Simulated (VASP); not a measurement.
# Cu3N (Pm-3m) in VASP: a series of runs

Aim: see how the results for Cu3N move with the level of theory and the settings. Levels: LDA, PBEsol, r2SCAN, TB-mBJ. Tasks: band structure, dielectric tensor.

All numbers are computed with VASP 6.6.1; they aren't measurements. Logs are shortened: lines on timing, memory, paths and dates and some standing lists are left out, and cuts for length are marked.

### Step 1. The structure

Symmetry: Pm-3m, No. 221, cubic system. Conventional cell: a = 3.807 Å, b = 3.807 Å, c = 3.807 Å, α = 90.00°, β = 90.00°, γ = 90.00°. Cu (site symmetry 4/mmm) has 2 N at 1.90 Å as nearest neighbours. Around N (site symmetry m-3m) lie 6 Cu at 1.90 Å.

### Step 2. Band structure, LDA

Input file INCAR:

```
SYSTEM = Cu3N
PREC = Accurate ; ENCUT = 520
EDIFF = 1E-7 ; ISMEAR = 0
SIGMA = 0.02 ; LREAL = .False.
LASPH = .True. ; NELM = 80
ALGO = Normal ; ISIF = 2
LWAVE = .False. ; LCHARG = .False.
LMAXMIX = 4 ; GGA = CA
```

Input file KPOINTS:

```
regular mesh
0
Gamma
  8 8 8
  0 0 0
```

Input file POSCAR:

```
Cu3N
1.0
    3.8070000000      0.0000000000      0.0000000000
    0.0000000000      3.8070000000      0.0000000000
    0.0000000000      0.0000000000      3.8070000000
Cu N
3 1
Direct
    0.0000000000      0.0000000000      0.5000000000
    0.0000000000      0.5000000000      0.0000000000
    0.5000000000      0.0000000000      0.0000000000
    0.0000000000      0.0000000000      0.0000000000
```

Input file KPOINTS_OPT:

```
path GXMGRX,MR
15
line-mode
reciprocal
 0.0000000000  0.0000000000  0.0000000000  G
 0.0000000000  0.5000000000  0.0000000000  X

 0.0000000000  0.5000000000  0.0000000000  X
 0.5000000000  0.5000000000  0.0000000000  M

 0.5000000000  0.5000000000  0.0000000000  M
 0.0000000000  0.0000000000  0.0000000000  G

 0.0000000000  0.0000000000  0.0000000000  G
 0.5000000000  0.5000000000  0.5000000000  R

 0.5000000000  0.5000000000  0.5000000000  R
 0.0000000000  0.5000000000  0.0000000000  X

 0.5000000000  0.5000000000  0.0000000000  M
 0.5000000000  0.5000000000  0.5000000000  R
```

Potentials or basis: VASP PAW LDA potentials, release 64 (Cu, N).

Command:

```
cat potpaw_LDA.64/Cu/POTCAR potpaw_LDA.64/N/POTCAR > POTCAR
mpirun -np 1 vasp_std > vasp.out
```

OUTCAR:

```text
SYSTEM = Cu3N
   PREC = Accurate
   ENCUT = 520
   EDIFF = 1E-7
   ISMEAR = 0
   LREAL = .False.
   LASPH = .True.
   NELM = 80
   ISIF = 2
   GGA = CA

 ion  position               nearest neighbor table
   1  0.000  0.000  0.500-   4 1.90   4 1.90   2 2.69   2 2.69   3 2.69   3 2.69   2 2.69   2 2.69
                             3 2.69   3 2.69
   2  0.000  0.500  0.000-   4 1.90   4 1.90   1 2.69   1 2.69   1 2.69   3 2.69   3 2.69   1 2.69
                             3 2.69   3 2.69
   3  0.500  0.000  0.000-   4 1.90   4 1.90   1 2.69   1 2.69   2 2.69   1 2.69   2 2.69   2 2.69
                             1 2.69   2 2.69
   4  0.000  0.000  0.000-   1 1.90   2 1.90   3 1.90   1 1.90   2 1.90   3 1.90

  LATTYP: Found a simple cubic cell.
 ALAT       =     3.8070000000

  Lattice vectors:

 A1 = (   3.8070000000,   0.0000000000,   0.0000000000)
 A2 = (   0.0000000000,   3.8070000000,   0.0000000000)
 A3 = (   0.0000000000,   0.0000000000,   3.8070000000)

Analysis of symmetry for initial positions (statically):
=====================================================================
 Subroutine PRICEL returns:
 Original cell was already a primitive cell.

 Routine SETGRP: Setting up the symmetry group for a
 simple cubic supercell.

 Subroutine GETGRP returns: Found 48 space group operations
 (whereof 48 operations were pure point group operations)
 out of a pool of 48 trial point group operations.

The static configuration has the point symmetry O_h .

Analysis of symmetry for dynamics (positions and initial velocities):
=====================================================================
 Subroutine PRICEL returns:
 Original cell was already a primitive cell.

 Routine SETGRP: Setting up the symmetry group for a
 simple cubic supercell.

 Subroutine GETGRP returns: Found 48 space group operations
 (whereof 48 operations were pure point group operations)
 out of a pool of 48 trial point group operations.

The dynamic configuration has the point symmetry O_h .

 Subroutine INISYM returns: Found 48 space group operations
 (whereof 48 operations are pure point group operations),
 and found     1 'primitive' translations

----------------------------------------------------------------------------------------

                                     Primitive cell

  volume of cell :      55.1758

  direct lattice vectors                    reciprocal lattice vectors
     3.807000000  0.000000000  0.000000000     0.262674022  0.000000000  0.000000000
     0.000000000  3.807000000  0.000000000     0.000000000  0.262674022  0.000000000
     0.000000000  0.000000000  3.807000000     0.000000000  0.000000000  0.262674022

  length of vectors
     3.807000000  3.807000000  3.807000000     0.262674022  0.262674022  0.262674022

  position of ions in fractional coordinates (direct lattice)
     0.000000000  0.000000000  0.500000000
     0.000000000  0.500000000  0.000000000
     0.500000000  0.000000000  0.000000000
     0.000000000  0.000000000  0.000000000

  ion indices of the primitive-cell ions
   primitive index   ion index
                 1           1
                 2           2
                 3           3
                 4           4

----------------------------------------------------------------------------------------

 KPOINTS: regular mesh

Automatic generation of k-mesh.
 Grid dimensions read from file:
 generate k-points for:    8    8    8

 Generating k-lattice:

  Cartesian coordinates                     Fractional coordinates (reciprocal lattice)
     0.032834253  0.000000000  0.000000000     0.125000000  0.000000000  0.000000000
     0.000000000  0.032834253  0.000000000     0.000000000  0.125000000  0.000000000
     0.000000000  0.000000000  0.032834253     0.000000000  0.000000000  0.125000000

  Length of vectors
     0.032834253  0.032834253  0.032834253

  Shift w.r.t. Gamma in fractional coordinates (k-lattice)
     0.000000000  0.000000000  0.000000000

 Subroutine IBZKPT returns following result:
 ===========================================

 Found     35 irreducible k-points:

 Following reciprocal coordinates:
            Coordinates               Weight
  0.000000  0.000000  0.000000      1.000000
  0.125000  0.000000  0.000000      6.000000
  0.250000  0.000000  0.000000      6.000000
  0.375000  0.000000  0.000000      6.000000
  0.500000  0.000000  0.000000      3.000000
  0.125000  0.125000  0.000000     12.000000
[... 16 lines left out ...]
  0.375000  0.375000  0.125000     24.000000
  0.500000  0.375000  0.125000     24.000000
 [... further k-points ...]
   k-points           NKPTS =     35   k-points in BZ     NKDIM =     35   number of bands    NBANDS=     23
   number of dos      NEDOS =    301   number of ions     NIONS =      4
   total plane-waves  NPLWV =  21952
   dimension x,y,z NGX =    28 NGY =   28 NGZ =   28
   dimension x,y,z NGXF=    56 NGYF=   56 NGZF=   56
   ions per type =               3   1
   NGX,Y,Z   is equivalent  to a cutoff of  12.23, 12.23, 12.23 a.u.
   NGXF,Y,Z  is equivalent  to a cutoff of  24.45, 24.45, 24.45 a.u.
 SYSTEM =  Cu3N
   PREC   = accura    normal or accurate (medium, high low for compatibility)
   ISTART =      0    job   : 0-new  1-cont  2-samecut
   ICHARG =      2    charge: 1-file 2-atom 10-const
   ISPIN  =      1    spin polarized calculation?
   LNONCOLLINEAR =      F non collinear calculations
   LSORBIT =      F    spin-orbit coupling
   LASPH  =      T    aspherical Exc in radial PAW
   ENCUT  =  520.0 eV  38.22 Ry    6.18 a.u.   7.08  7.08  7.08*2*pi/ulx,y,z
   NELM   =     80;   NELMIN=  2; NELMDL= -5     # of ELM steps
   EDIFF  = 0.1E-06   stopping-criterion for ELM
   LREAL  =      F    real-space projection
   EDIFFG = 0.1E-05   stopping-criterion for IOM
   NSW    =      0    number of steps for IOM
   IBRION =     -1    ionic relax: 0-MD 1-quasi-New 2-CG
   NFREE  =      0    steps in history (QN), initial steepest desc. (CG)
   ISIF   =      2    stress and relaxation
   ISYM   =      2    0-nonsym 1-usesym 2-fastsym
   POTIM  = 0.5000    time-step for ionic-motion
   TEBEG  =    0.0;   TEEND  =   0.0 temperature during run
   PSTRESS=    0.0 pullay stress
   NELECT =      38.0000    total number of electrons
   NUPDOWN=      -1.0000    fix difference up-down
   EMIN   =  10.00;   EMAX   =-10.00  energy-range for DOS
   EFERMI =   0.00;   METHOD = LEGACY
   ISMEAR =     0;   SIGMA  =   0.02  broadening in eV -4-tet -1-fermi 0-gaus
   EFERMI_NEDOS =   21; number of points for ismear=-14 and -15
   IALGO  =     38    algorithm
   IMIX   =      4    mixing-type and parameters
     AMIX     =   0.40;   BMIX     =  1.00
     AMIX_MAG =   1.60;   BMIX_MAG =  1.00
  volume/ion in A,a.u.               =      13.79        93.09
  Fermi-wavevector in a.u.,A,eV,Ry     =   1.445728  2.732029 28.437924  2.090128
  Thomas-Fermi vector in A             =   2.563877
   LORBIT       =      0    0 simple, 1 ext, 2 COOP (PROOUT), +10 PAW based schemes
   GGA     = CA    functional components
   LHFCALC =     F    Hartree Fock is set to
   AEXX    =    0.0000 exact exchange contribution
   IVDW    =     0    specifies the selected vdW correction
   LEPSILON=     F    determine dielectric tensor
   LRPA    =     F    only Hartree local field effects (RPA)
 non-spin polarized calculation
 Gauss-broadening in eV      SIGMA  =   0.02
  energy-cutoff  :      520.00
  volume of cell :       55.18
 maximum number of plane-waves:      1503
   NGX = 15   NGY = 15   NGZ = 15

 number of electron      37.9999909 magnetization

 Free energy of the ion-electron system (eV)
  ---------------------------------------------------
  ext. energy  EPLUGINS =         0.00000000
  ---------------------------------------------------
  free energy    TOTEN  =       -22.08297456 eV

  energy without entropy =      -22.08297456  energy(sigma->0) =      -22.08297456

 E-fermi :   4.7827     XC(G=0): -11.2030

 val. band max:        4.6769817066   @ k =   0.5000   0.5000   0.5000
 cond. band min:       4.8826410932   @ k =   0.5000   0.5000   0.0000
 fundamental gap:      0.2056593865
 Fermi energy:         4.7826594969

 k-point     1 :       0.0000    0.0000    0.0000
  band No.  band energies     occupation
      1     -11.9713      2.00000
      2      -0.5947      2.00000
      3      -0.1058      2.00000
      4      -0.1058      2.00000
      5      -0.1058      2.00000
      6       0.7664      2.00000
[... 15 lines left out ...]
     22       9.9487      0.00000
     23      11.2762      0.00000

 k-point     2 :       0.1250    0.0000    0.0000
  band No.  band energies     occupation
      1     -11.9121      2.00000
      2      -0.8632      2.00000
      3      -0.2871      2.00000
      4      -0.2786      2.00000
      5      -0.2786      2.00000
      6       0.7827      2.00000
[... 15 lines left out ...]
     22      10.0430      0.00000
     23      11.3510      0.00000

 k-point     3 :       0.2500    0.0000    0.0000
  band No.  band energies     occupation
      1     -11.7621      2.00000
      2      -1.7941      2.00000
      3      -0.5600      2.00000
      4      -0.5600      2.00000
      5      -0.0216      2.00000
      6       0.8235      2.00000
[... 15 lines left out ...]
     22      10.3379      0.00000
     23      11.5462      0.00000

 k-point     4 :       0.3750    0.0000    0.0000
  band No.  band energies     occupation
      1     -11.6005      2.00000
      2      -2.5650      2.00000
      3      -0.7646      2.00000
      4      -0.7646      2.00000
      5       0.4293      2.00000
      6       0.8671      2.00000
[... 15 lines left out ...]
     22      10.8565      0.00000
     23      11.7759      0.00000

 k-point     5 :       0.5000    0.0000    0.0000
  band No.  band energies     occupation
      1     -11.5298      2.00000
      2      -2.8545      2.00000
      3      -0.8372      2.00000
      4      -0.8372      2.00000
      5       0.7670      2.00000
      6       0.8860      2.00000
[... 434 lines left out ...]
 k-point    22 :       0.5000    0.2500    0.1250
  band No.  band energies     occupation
      1     -11.2540      2.00000
      2      -2.9328      2.00000
      3      -2.0588      2.00000
      4      -1.4374      2.00000
      5       1.1716      2.00000
      6       1.2794      2.00000
[... 15 lines left out ...]
     22       8.8644      0.00000
     23      10.5965      0.00000

 k-point    23 :       0.3750    0.3750    0.1250
  band No.  band energies     occupation
      1     -11.1599      2.00000
      2      -2.7189      2.00000
      3      -2.7032      2.00000
      4      -1.5168      2.00000
      5       1.1889      2.00000
      6       1.4114      2.00000
[... 15 lines left out ...]
     22       8.9861      0.00000
     23       9.8626      0.00000

 k-point    24 :       0.5000    0.3750    0.1250
  band No.  band energies     occupation
      1     -11.0868      2.00000
      2      -2.9762      2.00000
      3      -2.7322      2.00000
      4      -1.5663      2.00000
      5       1.3889      2.00000
      6       1.3962      2.00000
[... 15 lines left out ...]
     22       8.9137      0.00000
     23       9.6319      0.00000

 [... further k-points ...]
[... 5 lines left out ...]
  --------------------------------------------------------------------------------------
  -------------------------------------------------------------------------------------
  Total       -2.7620685     -2.7620685     -2.7620685     -0.0000000      0.0000000     -0.0000000
  in kB      -80.2040671    -80.2040671    -80.2040671     -0.0000000      0.0000000     -0.0000000
  external PRESSURE =     -80.2040671 kB  Pullay stress =       0.0000000 kB

 VOLUME and BASIS-vectors are now :
 -----------------------------------------------------------------------------
  energy-cutoff  :      520.00
  volume of cell :       55.18
      direct lattice vectors                 reciprocal lattice vectors
     3.807000000  0.000000000  0.000000000     0.262674022  0.000000000  0.000000000
     0.000000000  3.807000000  0.000000000     0.000000000  0.262674022  0.000000000
     0.000000000  0.000000000  3.807000000     0.000000000  0.000000000  0.262674022

 POSITION                                       TOTAL-FORCE (eV/Angst)
 -----------------------------------------------------------------------------------
      0.00000      0.00000      1.90350         0.000000      0.000000      0.000000
      0.00000      1.90350      0.00000         0.000000      0.000000      0.000000
      1.90350      0.00000      0.00000         0.000000      0.000000      0.000000
      0.00000      0.00000      0.00000         0.000000      0.000000      0.000000
 -----------------------------------------------------------------------------------
    total drift:                                0.000000      0.000000     -0.000000

  FREE ENERGIE OF THE ION-ELECTRON SYSTEM (eV)
  ---------------------------------------------------
  free  energy   TOTEN  =       -22.0829745594 eV

  energy  without entropy=      -22.0829745594  energy(sigma->0) =      -22.08297456
```

Wall time 37 s (1 thread of Intel Xeon 6975P-C (Granite Rapids), shared host); peak memory 0.18 GiB.

What came out:

```yaml
Free_energy: -22.0830 eV
Pressure: -8.0 GPa
Band_gap_on_the_k_mesh: 0.21 eV, indirect (least direct gap 0.74 eV)
Band_gap_along_the_path: 0.21 eV, indirect (least direct gap 0.74 eV)
```

Levels at the corners of the path, in eV from the valence-band top:
```tsv
point	band 16	band 17	band 18	band 19	band 20	band 21	band 22	band 23
Γ	-1.84	-1.84	-1.84	-1.81	1.06	5.27	5.27	6.60
X	-2.21	-1.84	-1.41	-1.41	1.62	3.36	6.72	7.21
X	-2.21	-1.84	-1.41	-1.41	1.62	3.36	6.72	7.21
M	-2.16	-1.08	-1.08	-0.68	0.21	3.58	4.85	4.85
M	-2.16	-1.08	-1.08	-0.68	0.21	3.58	4.85	4.85
Γ	-1.84	-1.84	-1.84	-1.81	1.06	5.27	5.27	6.60
Γ	-1.84	-1.84	-1.84	-1.81	1.06	5.27	5.27	6.60
R	-1.88	0.00	0.00	0.00	0.81	0.81	0.81	6.21
R	-1.88	0.00	0.00	0.00	0.81	0.81	0.81	6.21
X	-2.21	-1.84	-1.41	-1.41	1.62	3.36	6.72	7.21
M	-2.16	-1.08	-1.08	-0.68	0.21	3.58	4.85	4.85
R	-1.88	0.00	0.00	0.00	0.81	0.81	0.81	6.21
```

### Step 3. Band structure, PBEsol

Edit INCAR of step 2 so:

```diff
@@ -7,2 +7,2 @@
 LWAVE = .False. ; LCHARG = .False.
-LMAXMIX = 4 ; GGA = CA
+LMAXMIX = 4 ; GGA = PS
```

KPOINTS is that of step 2.

POSCAR is that of step 2.

KPOINTS_OPT is that of step 2.

Potentials or basis: VASP PAW PBE potentials, release 64 (Cu, N).

Command:

```
cat potpaw_PBE.64/Cu/POTCAR potpaw_PBE.64/N/POTCAR > POTCAR
mpirun -np 1 vasp_std > vasp.out
```

Wall time 40 s (1 thread of Intel Xeon 6975P-C (Granite Rapids), shared host); peak memory 0.2 GiB.

The run converged. Its results:

| Item | Value |
| --- | --- |
| Free energy | -20.4203 eV |
| Pressure | -3.5 GPa |
| Band gap on the k mesh | 0.14 eV, indirect (least direct gap 0.68 eV) |
| Band gap along the path | 0.14 eV, indirect (least direct gap 0.68 eV) |

Levels at the corners of the path, in eV from the valence-band top:
```tsv
point	band 16	band 17	band 18	band 19	band 20	band 21	band 22	band 23
Γ	-1.83	-1.83	-1.83	-1.79	1.00	5.27	5.27	6.57
X	-2.19	-1.83	-1.42	-1.42	1.56	3.31	6.76	7.17
X	-2.19	-1.83	-1.42	-1.42	1.56	3.31	6.76	7.17
M	-2.14	-1.08	-1.08	-0.69	0.14	3.55	4.82	4.82
M	-2.14	-1.08	-1.08	-0.69	0.14	3.55	4.82	4.82
Γ	-1.83	-1.83	-1.83	-1.79	1.00	5.27	5.27	6.57
Γ	-1.83	-1.83	-1.83	-1.79	1.00	5.27	5.27	6.57
R	-1.87	0.00	0.00	0.00	0.75	0.75	0.75	6.06
R	-1.87	0.00	0.00	0.00	0.75	0.75	0.75	6.06
X	-2.19	-1.83	-1.42	-1.42	1.56	3.31	6.76	7.17
M	-2.14	-1.08	-1.08	-0.69	0.14	3.55	4.82	4.82
R	-1.87	0.00	0.00	0.00	0.75	0.75	0.75	6.06
```

Caveat: the PAW data sets were made with another functional, which shifts forces and pressure a little.

### Step 4. Band structure, r2SCAN

Edit INCAR of step 3 so:

```diff
@@ -7,2 +7,3 @@
 LWAVE = .False. ; LCHARG = .False.
-LMAXMIX = 4 ; GGA = PS
+LMAXMIX = 4 ; METAGGA = R2SCAN
+LMIXTAU = .True.
```

KPOINTS is that of step 3.

POSCAR is that of step 3.

KPOINTS_OPT is that of step 3.

Command:

```
cat potpaw_PBE.64/Cu/POTCAR potpaw_PBE.64/N/POTCAR > POTCAR
mpirun -np 1 vasp_std > vasp.out
```

Wall time 2.4 min (1 thread of Intel Xeon 6975P-C (Granite Rapids), shared host); peak memory 0.21 GiB.

Results (log left out):

| Quantity | Value |
| --- | --- |
| Free energy | -40.7155 eV |
| Pressure | -1.2 GPa |
| Band gap on the k mesh | 0.30 eV, indirect (least direct gap 0.88 eV) |
| Band gap along the path | 0.30 eV, indirect (least direct gap 0.88 eV) |

Levels at the corners of the path, in eV from the valence-band top:
| point | band 16 | band 17 | band 18 | band 19 | band 20 | band 21 | band 22 | band 23 |
| --- | --- | --- | --- | --- | --- | --- | --- | --- |
| Γ | -1.94 | -1.94 | -1.94 | -1.88 | 1.16 | 5.67 | 5.67 | 7.01 |
| X | -2.27 | -1.94 | -1.48 | -1.48 | 1.82 | 3.55 | 7.29 | 7.56 |
| X | -2.27 | -1.94 | -1.48 | -1.48 | 1.82 | 3.55 | 7.29 | 7.56 |
| M | -2.25 | -1.12 | -1.12 | -0.73 | 0.30 | 3.97 | 5.16 | 5.16 |
| M | -2.25 | -1.12 | -1.12 | -0.73 | 0.30 | 3.97 | 5.16 | 5.16 |
| Γ | -1.94 | -1.94 | -1.94 | -1.88 | 1.16 | 5.67 | 5.67 | 7.01 |
| Γ | -1.94 | -1.94 | -1.94 | -1.88 | 1.16 | 5.67 | 5.67 | 7.01 |
| R | -1.97 | 0.00 | 0.00 | 0.00 | 0.99 | 0.99 | 0.99 | 6.33 |
| R | -1.97 | 0.00 | 0.00 | 0.00 | 0.99 | 0.99 | 0.99 | 6.33 |
| X | -2.27 | -1.94 | -1.48 | -1.48 | 1.82 | 3.55 | 7.29 | 7.56 |
| M | -2.25 | -1.12 | -1.12 | -0.73 | 0.30 | 3.97 | 5.16 | 5.16 |
| R | -1.97 | 0.00 | 0.00 | 0.00 | 0.99 | 0.99 | 0.99 | 6.33 |

Caveat: the PAW data sets were made with another functional, which shifts forces and pressure a little. r2SCAN opens gaps a little over a GGA but as a rule still falls short of measured ones.

(Continued in part 2 of 2.)
